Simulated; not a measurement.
**Stress against strain in ZnS**

```
CELL_PARAMETERS angstrom
0.00000 2.70465 2.70465
2.70465 0.00000 2.70465
2.70465 2.70465 0.00000
ATOMIC_POSITIONS crystal
Zn 0.00000 0.00000 0.00000
S 0.75000 0.75000 0.75000
```

Atom numbers follow the list: Zn1, S2.

The cell is COD entry 9000107, as deposited and not checked against the literature; nothing was relaxed.

All numbers below come from DFT, PBE, all-electron LAPW, scalar-relativistic.

Sampling and basis: a Γ-centred 8×8×8 k mesh, Fermi–Dirac smearing of 0.01 eV, basis error target 0.25 meV/atom, no spin polarisation.

The strain is applied along the Cartesian axes of the cell as listed (the other components stay zero). Fractional coordinates are held (clamped ions).

σ is the change of stress from the unstrained cell, whose pressure is 1.39 GPa (positive in compression); in σ tension is positive, so slopes are stress–strain coefficients at that pressure.

Only quantities that a quadratic follows smoothly over the whole series are listed; rougher ones are left out.

| εzz | σzz (GPa) | σxx (GPa) |
| --- | --- | --- |
| -0.0300 | -3.18 | -2.06 |
| -0.0200 | -2.10 | -1.33 |
| 0.0000 | 0.00 | 0.00 |
| 0.0100 | 1.01 | 0.60 |
| 0.0200 | 2.00 | 1.16 |
| 0.0300 | 2.97 | 1.68 |

(1) Fit the series and read off the stiffness at zero strain.

(2) One run, at εzz = -0.0100, is withheld. Predict its row.

Results:

(1) Least-squares fits y = p0 + p1 x + p2 x² to the rows give σzz (GPa): p1 = 102, p2 = -110; σxx (GPa): p1 = 62.3, p2 = -210. So C11 = 102 GPa and C12 = 62 GPa, which gives B = (C11 + 2 C12)/3 = 75 GPa.

(2) The fits give -1.04, -0.64; the run gave -1.04, -0.64.

Run times: 7 timed runs behind this (inputs of 2 atoms) took 17 to 23 s of wall time each (median 21 s), on one thread of Intel Xeon 6975P-C (Granite Rapids), where recorded. Launch command of the longest: `dft run input.yaml --threads 1 --pin off --max-ram 3072MiB --backend cpu --events-out ev --progress --plain --runs-dir out`. Some hosts were shared, so the times are rough. The program was a development build.
